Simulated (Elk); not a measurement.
ZrIr: levels along high-symmetry lines

```yaml
crystal:
  lattice:
    - [3.31733, 0.00000, 0.00000]
    - [0.00000, 3.31733, 0.00000]
    - [0.00000, 0.00000, 3.31733]
  atoms:
    - { symbol: Zr, position: [0.50000, 0.50000, 0.50000] }
    - { symbol: Ir, position: [0.00000, 0.00000, 0.00000] }
```

Atom numbers follow the list: Zr1, Ir2.

Conventional cell: a = 3.317 Å, b = 3.317 Å, c = 3.317 Å, α = 90.00°, β = 90.00°, γ = 90.00°. Zr (atom 1) has 8 Ir at 2.87 Å as nearest neighbours. Ir (atom 2) has 8 Zr at 2.87 Å as nearest neighbours.

Structure from Materials Project entry mp-11484 (possibly hypothetical), not relaxed further.

Spin polarisation is left out, and whether a magnetic state lies lower isn't shown here.

Spin–orbit coupling is left out, though it moves levels of the heavy atoms by tenths of an eV or more.

All numbers below come from DFT, PBE, all-electron APW+lo, Dirac cores, scalar-relativistic bands (Elk 11.2.3 with local patches).

Settings: a Γ-centred 10×10×10 k mesh, Fermi–Dirac smearing of 0.0272 eV, R·Kmax = 8 on the mean sphere radius, lmax = 10, no spin polarisation; no run of a second program bears this one out, and levels, gaps and moments can depend on Elk's basis and start.

Points in fractions of the reciprocal vectors of this cell: Γ (0, 0, 0), X (0, 0.5, 0), M (0.5, 0.5, 0), R (0.5, 0.5, 0.5). The path joins them by straight lines in the order Γ–X–M–Γ–R–X–R–M; legs that retrace an earlier one aren't tabulated. Energies are in eV from the Fermi level.

Q: List the levels at X between -5 and 5 eV.

A: -3.95, -3.89, -2.55 (×2), -1.75, -1.38, -0.20, 0.50 (×2), 2.80, 4.88.

Q: List the levels at M between -5 and 5 eV.

A: -3.83 (×2), -0.73, -0.51, 0.58 (×2), 1.89, 4.33, 4.36 (×2).

Q: List the levels at Γ between -5 and 5 eV.

A: -2.43 (×3), 1.25 (×2), 4.19 (×3).

Q: What is the band gap?

A: none: with an odd electron count and no spin polarisation the bands can't all be full, a metal in this set-up (spin order or a larger cell could open a gap).

Time and hardware: the Elk run behind this (2 atoms in its input) took 44 s on one thread (processor not recorded).
